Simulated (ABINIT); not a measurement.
Wanted: the native input for an ABINIT 10.8.3 (patched build) run.

```yaml
Task: single point
Functional: PBE
Potentials_or_basis: JTH PAW PBE v2.0
Cutoff: 408 eV
k_mesh: 10 × 10 × 7
Occupations: fermi-dirac, width 0.05 eV
Spin: no spin polarisation
Fine-grid_cutoff: 816.342 eV
```

Crystal: TiSi.

```
Ti Si
1.0
     1.81618   -2.11762    0.00000
     1.81618    2.11762    0.00000
     0.00000    0.00000    3.80393
Ti Si
1 1
Direct
  0.49956 0.50879 0.99349
  0.00715 0.00415 0.48948
```

The cell comes from a database or a generator and needn't be the stable form of this composition.

The cell isn't the ideal one: atoms moved at random, drawn with an rms of 0.05 Å.

One way to write it, as run:

run.abi

```
pp_dirpath "./"
pseudos "Ti.GGA_PBE-JTH.xml, Si.GGA_PBE-JTH.xml"

acell 5.2719071033 5.2719071033 7.1883934562
rprim
     0.6510128017    -0.7590667507     0.0000000000
     0.6510128017     0.7590667507     0.0000000000
     0.0000000000     0.0000000000     1.0000000000
ntypat 2
znucl 22 14
natom 2
typat 1 2
xcart
     1.8313449025     0.0195435519    -0.0247598064
     0.0205282599    -0.0063507544     1.8619534183 Angstrom
chkprim 0
chksymtnons 0
tolsym 1.0e-6

ecut 408.170794 eV
pawecutdg 30.0
pawxcdev 0

kptopt 1
ngkpt 10 10 7
nshiftk 1
shiftk 0.0 0.0 0.0

ixc 11

nband 12
occopt 3
tsmear 0.05 eV

nstep 100
tolvrs 1.0e-9

iomode 3
prtwf 0
prteig 0
prtebands 0
prtden 1
prtvha 1
prtvclmb 1
prtpot 1
```

Potentials or basis: JTH PAW PBE v2.0.

The run is started by

```console
$ abinit run.abi > log 2>&1
```

It gave:

```yaml
Pressure: 0.3 GPa
Largest_force: 0.135 eV/Å
Band_gap_on_the_k_mesh: none (metal or under the smearing width)
Valence_electrons_inside_the_program's_atomic_spheres: Ti 10.29; Si 1.51
```

Wall time 2.1 min on 1 thread of Arm Neoverse V2, with other jobs on the host, peak memory 0.18 GiB.
